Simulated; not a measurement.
Bands of HfV₂

```
Hf V
1.0
     0.00000    3.69900    3.69900
     3.69900    0.00000    3.69900
     3.69900    3.69900    0.00000
Hf V
2 4
Cartesian
  3.6990 3.6990 3.6990
  5.5485 5.5485 5.5485
  0.9247 0.9247 0.9247
  0.9247 2.7742 2.7742
  2.7742 2.7742 0.9247
  2.7742 0.9247 2.7742
```

Atoms are numbered in the order listed.

The geometry is COD entry 1522805, unchecked; take it as a test cell.

The magnetic state is the one reached from the start moments; no search over orders was made, so it needn't be the ground state.

Spin–orbit coupling is left out, though it moves levels of the heavy atoms by tenths of an eV or more.

These are results of DFT, PBE, all-electron LAPW, scalar-relativistic, not measurements.

Numerical set-up: a Γ-centred 7×7×7 k mesh, Fermi–Dirac smearing of 0.03 eV, basis error target 1 meV/atom, spin-polarised from start moments V3 1.5, V4 1.5, V5 1.5, V6 1.5 μB, ending with a cell moment of 0.82 μB.

Points in fractions of the reciprocal vectors of this cell: Γ (0, 0, 0), X (0.5, 0, 0.5), U (0.625, 0.25, 0.625), K (0.375, 0.375, 0.75), L (0.5, 0.5, 0.5), W (0.5, 0.25, 0.75). The path joins them by straight lines in the order Γ–X–U–K–Γ–L–W–X; legs that retrace an earlier one aren't tabulated. Energies are in eV from the Fermi level.

Is there a gap?

none: bands cross the Fermi level, a metal.

List the levels between -14 and 4.5 eV at the symmetry points.


Γ spin-up: -11.05, -11.04 (×3), -11.03 (×3), -11.01 (×3), -11.01 (×4), -6.57, -3.02, -2.17 (×3), -1.31 (×3), -0.62 (×2), -0.31 (×2), 0.37 (×3), 1.60 (×3), 1.94 (×2), 2.12 (×3), 2.33, 3.49 (×3), 3.94 (×3)
Γ spin-down: -11.04, -11.03 (×3), -11.02 (×3), -11.01 (×3), -11.00 (×4), -6.47, -2.95, -2.06 (×3), -1.21 (×3), -0.50 (×2), -0.23 (×2), 0.46 (×3), 1.68 (×3), 2.03 (×2), 2.22 (×3), 2.43, 3.56 (×3), 4.06 (×3)
X spin-up: -11.04 (×4), -11.03 (×2), -11.02 (×2), -11.01 (×6), -3.58 (×2), -2.66 (×2), -1.03 (×2), -0.99 (×2), -0.91 (×2), -0.39 (×2), -0.34 (×2), -0.09 (×2), 0.57 (×2), 1.95 (×2), 2.19 (×2), 2.21 (×2), 3.22 (×2), 4.05 (×2)
X spin-down: -11.03 (×4), -11.03 (×2), -11.02 (×2), -11.01 (×6), -3.47 (×2), -2.56 (×2), -0.95 (×2), -0.89 (×2), -0.80 (×2), -0.31 (×2), -0.23 (×2), 0.04 (×2), 0.69 (×2), 2.03 (×2), 2.30 (×4), 3.30 (×2), 4.13 (×2)
U spin-up: -11.04 (×2), -11.03 (×2), -11.03 (×2), -11.02 (×3), -11.02, -11.01 (×4), -3.48, -3.34, -3.31, -2.57, -1.53, -1.26, -0.87, -0.84, -0.83, -0.68, -0.46, -0.33, -0.19 (×2), -0.02, -0.01, 0.59, 0.98, 1.52, 1.59, 2.19, 2.38, 2.68, 2.78, 3.06, 3.12, 3.62, 3.88, 4.27, 4.35
U spin-down: -11.03 (×2), -11.03 (×2), -11.02 (×2), -11.02 (×3), -11.01, -11.01 (×4), -3.38, -3.24, -3.20, -2.47, -1.42, -1.17, -0.77, -0.74 (×2), -0.57, -0.36, -0.24, -0.07, -0.07, 0.08, 0.10, 0.69, 1.10, 1.62, 1.69, 2.28, 2.49, 2.78, 2.87, 3.14, 3.20, 3.71, 3.97, 4.36, 4.41
K spin-up: -11.04 (×2), -11.03 (×2), -11.03 (×2), -11.02 (×3), -11.02, -11.01 (×4), -3.48, -3.34, -3.31, -2.57, -1.53, -1.26, -0.87, -0.84, -0.83, -0.68, -0.46, -0.33, -0.19 (×2), -0.02, -0.01, 0.59, 0.98, 1.52, 1.59, 2.19, 2.38, 2.68, 2.78, 3.06, 3.12, 3.62, 3.88, 4.27, 4.35
K spin-down: -11.03 (×2), -11.03 (×2), -11.02 (×2), -11.02 (×3), -11.01, -11.01 (×4), -3.38, -3.24, -3.20, -2.47, -1.42, -1.17, -0.77, -0.74 (×2), -0.57, -0.36, -0.24, -0.07, -0.07, 0.08, 0.10, 0.69, 1.10, 1.62, 1.69, 2.28, 2.49, 2.78, 2.87, 3.14, 3.20, 3.71, 3.97, 4.36, 4.41
L spin-up: -11.04, -11.04, -11.03 (×5), -11.02 (×5), -11.01 (×2), -4.38, -4.03, -2.77, -2.06 (×2), -1.39, -0.77 (×2), -0.46 (×2), -0.30, -0.27 (×2), -0.06, -0.04 (×2), 1.95 (×2), 2.00 (×2), 2.01, 2.11 (×2), 2.28, 2.42 (×2), 3.43, 3.94, 4.06 (×2)
L spin-down: -11.04, -11.03, -11.03 (×5), -11.01 (×5), -11.00 (×2), -4.28, -3.93, -2.68, -1.96 (×2), -1.31, -0.68 (×2), -0.36 (×2), -0.18, -0.15 (×2), 0.02, 0.06 (×2), 2.04 (×2), 2.09 (×2), 2.11, 2.19 (×2), 2.36, 2.52 (×2), 3.51, 4.06, 4.15 (×2)
W spin-up: -11.04 (×2), -11.03 (×4), -11.02 (×4), -11.01 (×2), -11.01 (×2), -3.26 (×2), -3.07 (×2), -1.37 (×2), -1.02 (×2), -0.60 (×2), -0.58 (×2), -0.07 (×2), 0.19 (×2), 0.58 (×2), 1.47 (×2), 2.53 (×2), 2.66 (×2), 3.13 (×2), 3.63 (×2), 4.49 (×2)
W spin-down: -11.03 (×2), -11.03 (×4), -11.02 (×4), -11.01 (×2), -11.00 (×2), -3.17 (×2), -2.96 (×2), -1.26 (×2), -0.94 (×2), -0.49 (×4), 0.03 (×2), 0.29 (×2), 0.69 (×2), 1.57 (×2), 2.64 (×2), 2.74 (×2), 3.22 (×2), 3.72 (×2)

Cost: the run behind this (6 atoms in its input) took 4.5 min (wall time) on 2 threads (processor not recorded). The program was a development build.
